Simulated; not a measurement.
Runs of the program on CaF2 (Fluorite). Symmetry: Fm-3m, No. 225, cubic system. Conventional cell: a = 5.462 Å, b = 5.462 Å, c = 5.462 Å, α = 90.00°, β = 90.00°, γ = 90.00°. Ca (site symmetry m-3m) is surrounded by 8 F at 2.37 Å. Around F (site symmetry -43m) lie 4 Ca at 2.37 Å.

| task | level | cell | cutoff (eV) | basis error allowed | gap on the mesh (eV) | pressure (GPa) | V0 of scaled cells (Å³/atom) | B0 (GPa) |
| --- | --- | --- | --- | --- | --- | --- | --- | --- |
| single point | PBE | atoms moved at random, drawn with an rms of 0.05 Å | 276 | 0.001 eV/atom | 7.27 | 2.5 | - | - |
| single point | PBE | as given | 260 | 0.001 eV/atom | (a) | 2.2 | - | - |
| equation of state | PBEsol | as given | - | 0.002 eV/atom | - | - | 13.27 | 87 |
| equation of state | r2SCAN | as given | - | 0.002 eV/atom | - | - | 13.40 | 89 |
| equation of state | PBE | as given | - | 0.001 eV/atom | - | - | (c) | (b) |

Alike in all rows: potentials or basis all-electron LAPW, scalar-relativistic; no spin polarisation; k mesh 8 × 8 × 8; smearing fermi-dirac 0.05 eV.

Estimate the missing entries.

(a) 7.29; (b) 77; (c) 13.94.

A k mesh can miss the band edges.

Wall time of the runs with 3 atoms in the input: PBE single point (2 runs), 4.7 to 63 s each; PBEsol equation of state, 37 s; r2SCAN equation of state, 39 s; PBE equation of state, 50 s. They ran on 2 threads of AMD EPYC 7R43 (Zen 3) or Arm Neoverse V1. This isn't a like-for-like benchmark. The hosts were shared with other jobs. The program was a development build.
